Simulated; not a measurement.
## One structure, 3 elements: ScF3, ScCl3, ScBr3

Plane-wave DFT with scalar-relativistic PAW potentials, cutoff 420 eV, Γ-centred meshes chosen by cell and gap, Gaussian smearing with energies taken to zero width. Every cell was relaxed (cell and atoms) in a run of its own, within the symmetry of its start. Functional: PBE.

All members share space group Pm-3m and the same sites; only the element on one set of sites changes (F, Cl, Br). Members needn't be the stable form of their composition. Energies over the elements, where given, are against the elements' standard states in the same functional (H₂, N₂, O₂ and halogens uncorrected, Hg as a solid). The first member:

Space group Pm-3m (No. 221). a = 4.062 Å, b = 4.062 Å, c = 4.062 Å, α = 90.00°, β = 90.00°, γ = 90.00°
| atom | site | symmetry | x | y | z |
| --- | --- | --- | --- | --- | --- |
| Sc | 1a | m-3m | 0.0000 | 0.0000 | 0.0000 |
| F | 3d | 4/mm.m | 0.5000 | 0.0000 | 0.0000 |

Problem. How do size, gap and binding change down the group?

Solution.
| compound | V (Å³/atom) | a (Å) | gap on mesh (eV) | energy over elements (eV/atom) |
| --- | --- | --- | --- | --- |
| ScF3 | 16.76 | 4.062 | 6.15 | -3.968 |
| ScCl3 | 30.99 | 4.986 | 2.64 | -2.057 |
| ScBr3 | 37.28 | 5.303 | 1.90 | -1.579 |

Over the series the volume grows at each step down the group; the gap narrows; binding against the elements weakens. The p levels of the anion rise down the group and lift the valence band, the usual cause of such narrowing. Less electronegative, larger anions gain less from charge transfer and lattice energy, in line with the weaker binding.

Timing: 7 timed runs behind this (inputs of 2 to 4 atoms) took 3.8 to 13 s of wall time each (median 8.8 s), on one thread of Arm Neoverse V1 or Intel Xeon 6975P-C (Granite Rapids), where recorded. Launch command of the longest: `dft run input.yaml --threads 1 --pin off --max-ram 2560MiB --backend cpu --events-out ev --progress --plain --runs-dir out`. Some hosts were shared, so the times are rough. The program was a development build.
